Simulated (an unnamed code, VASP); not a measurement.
# Two plane-wave programs on InSe

```
In Se
1.0
     2.01849    1.16538    8.30272
    -2.01849    1.16538    8.30272
     0.00000   -2.33075    8.30272
In Se
2 2
Direct
  0.99961 0.99961 0.99961
  0.11176 0.11176 0.11176
  0.61472 0.61472 0.61472
  0.82990 0.82990 0.82990
```

Alike in both runs: functional PBE; dispersion D3(BJ); k mesh 12 × 12 × 12; occupations gaussian, width 0.02 eV; no spin polarisation.

The unnamed code relaxed the structure, and its values are those at the end. VASP's run is a single point on that final structure, the one shown.

|  | VASP | unnamed code |
| --- | --- | --- |
| version | VASP 6.6.1 | unnamed code |
| potentials or method | VASP PAW PBE potentials, release 64 (In_d, Se) | scalar-relativistic, plane waves, PAW |
| plane-wave cutoff (eV) | 520 | 420 |
| valence electrons in the cell | 38 | 58 |

The unnamed code gave:

- gap on the k mesh at the Fermi level (eV): 0.30
- least direct gap on the mesh (eV): 0.30
- pressure (GPa): 0.0
- rms of the force components (eV/Å): 0.000

Problem. What did VASP give for the same quantities?

Solution. gap on the k mesh at the Fermi level (eV): 0.28; least direct gap on the mesh (eV): 0.28; pressure (GPa): 0.0; rms of the force components (eV/Å): 0.008.

The functional is the same, so the differences come from potentials, cutoffs and numerics. The two sets of potentials don't hold the same shells in valence.

Caveats: spin-orbit coupling is left out, which moves the levels of the heavy elements. A k mesh can miss the band edges. PBE gaps usually lie below the measured ones, often by a third to a half.

Run times:

|  | unnamed code | VASP |
| --- | --- | --- |
| wall time | 236 s | not given |
| run on | 2 threads | 1 core |
| processor | AMD EPYC 7R43 (Zen 3) | Intel Xeon Platinum 8488C (Sapphire Rapids) |
| launch command | `dft run input.yaml --threads 2 --pin off --max-ram 5120MiB --backend cpu --events-out ev --progress --plain --runs-dir out` | `mpirun -np 1 vasp_std > vasp.out` |

Each time is that of a single run on a host shared with other jobs, which can slow it. The unnamed code's time covers its whole relaxation, of 7 steps. The unnamed code was a development build.
